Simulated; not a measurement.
# MoC: ab initio molecular dynamics

Theory: DFT PBEsol, scalar-relativistic, plane waves, PAW. Cutoff 420 eV, shifted (0.5, 0.5, 0.5 steps) 2×2×2 k-points, Fermi–Dirac smearing of 0.05 eV. The mesh is coarse. No spin polarisation.

18 atoms, starting at 1.00 times the perfect crystal's volume (space group P-6m2, the cell as given, not relaxed at this level); Nosé–Hoover thermostat at 200 K, fixed cell; 70 steps of 4 fs. The run is short and not equilibrated. The crystal has no gap, and so coarse a mesh can leave errors of tens of meV/atom and of a GPa or more. The time step is on the long side.

First frame:

```yaml
crystal:
  lattice:
    - [-4.36799, -2.52186, 2.82038]
    - [4.36799, -2.52186, 2.82038]
    - [0.00000, 5.04372, 2.82038]
  atoms:
    - { symbol: Mo, position: [0.33333, 0.66667, 0.00000] }
    - { symbol: Mo, position: [0.33333, 0.33333, 0.33333] }
    - { symbol: Mo, position: [0.00000, 0.00000, 0.00000] }
    - { symbol: Mo, position: [0.66667, 0.33333, 0.00000] }
    - { symbol: Mo, position: [0.00000, 0.66667, 0.33333] }
    - { symbol: Mo, position: [0.33333, 0.00000, 0.66667] }
    - { symbol: Mo, position: [0.00000, 0.33333, 0.66667] }
    - { symbol: Mo, position: [0.66667, 0.00000, 0.33333] }
    - { symbol: Mo, position: [0.66667, 0.66667, 0.66667] }
    - { symbol: C, position: [0.72222, 0.38889, 0.38889] }
    - { symbol: C, position: [0.72222, 0.05556, 0.72222] }
    - { symbol: C, position: [0.38889, 0.72222, 0.38889] }
    - { symbol: C, position: [0.05556, 0.05556, 0.38889] }
    - { symbol: C, position: [0.38889, 0.38889, 0.72222] }
    - { symbol: C, position: [0.72222, 0.72222, 0.05556] }
    - { symbol: C, position: [0.38889, 0.05556, 0.05556] }
    - { symbol: C, position: [0.05556, 0.72222, 0.72222] }
    - { symbol: C, position: [0.05556, 0.38889, 0.05556] }
```

- Mean temperature over the second half: 158 K
- Mean pressure over the second half (kinetic part included): -5.0 GPa
- Mean potential energy above the perfect crystal (as given, at volume ratio 1; besides heat the difference comes from the crystal's own forces of up to 0.08 eV/Å and pressure of -6.0 GPa; the free energy holds the electrons' entropy): 20 meV/atom
- Drift of the conserved energy over the run: 0.7 meV/atom
- Mean-square drift of C from first to last step (mean shift of all atoms removed): 0.00 Å²
- Mean-square drift of Mo from first to last step (mean shift of all atoms removed): 0.00 Å²

Pair distribution functions g(r), second half of the run, up to half the cell's height:

```csv
r (Å),C-C,C-Mo,Mo-Mo
1.95,0.0,0.0,0.0
2.05,0.0,0.1,0.0
2.15,0.0,11.7,0.0
2.25,0.0,8.7,0.0
2.35,0.0,0.1,0.0
2.45,0.0,0.0,0.0
2.55,0.0,0.0,0.0
2.65,0.1,0.0,0.0
2.75,1.4,0.0,1.1
```

Along the run (potential energy from its first value; pressure with the kinetic part):

| t (fs) | T (K) | ΔE_pot (meV/atom) | P (GPa) |
| --- | --- | --- | --- |
| 0.0 | 200 | 0.0 | -5.7 |
| 8.0 | 114 | 11.0 | -5.4 |
| 16.0 | 42 | 20.2 | -5.1 |
| 24.0 | 106 | 11.9 | -5.3 |
| 32.0 | 107 | 12.2 | -5.4 |
| 40.0 | 41 | 21.0 | -5.2 |
| 48.0 | 97 | 14.1 | -5.3 |
| 56.0 | 182 | 4.2 | -5.6 |
| 64.0 | 137 | 10.9 | -5.4 |
| 72.0 | 83 | 18.4 | -5.1 |
| 80.0 | 124 | 13.7 | -5.2 |
| 88.0 | 135 | 13.2 | -5.2 |
| 96.0 | 81 | 20.8 | -5.0 |
| 104.0 | 93 | 19.8 | -5.0 |
| 112.0 | 154 | 12.7 | -5.3 |
| 120.0 | 151 | 13.9 | -5.3 |
| 128.0 | 119 | 18.6 | -5.1 |
| 136.0 | 145 | 15.9 | -5.1 |
| 144.0 | 176 | 12.6 | -5.2 |
| 152.0 | 140 | 17.7 | -5.1 |
| 160.0 | 101 | 23.0 | -4.9 |
| 168.0 | 128 | 20.0 | -5.1 |
| 176.0 | 153 | 17.3 | -5.1 |
| 184.0 | 125 | 21.6 | -4.9 |
| 192.0 | 156 | 18.4 | -5.0 |
| 200.0 | 225 | 10.3 | -5.2 |
| 208.0 | 175 | 17.6 | -4.9 |
| 216.0 | 116 | 25.5 | -4.6 |
| 224.0 | 150 | 21.5 | -5.0 |
| 232.0 | 150 | 22.3 | -5.0 |
| 240.0 | 130 | 25.6 | -4.8 |
| 248.0 | 179 | 20.1 | -5.0 |
| 256.0 | 228 | 15.0 | -5.1 |
| 264.0 | 188 | 20.9 | -4.8 |
| 272.0 | 152 | 26.2 | -4.7 |
| 280.0 | 186 | 22.5 | -5.0 |

Wall time of the runs with 18 atoms in the input: PBEsol single point, 1.4 s; PBEsol dynamics run, 2.4 min. They ran on 4 threads (processor not recorded). Launch command: `dft run input.yaml --threads 4 --pin off --max-ram 5120MiB --backend cpu --events-out ev --progress --plain --runs-dir out`. The times give a sense of scale, and aren't a controlled comparison. The program was a development build.
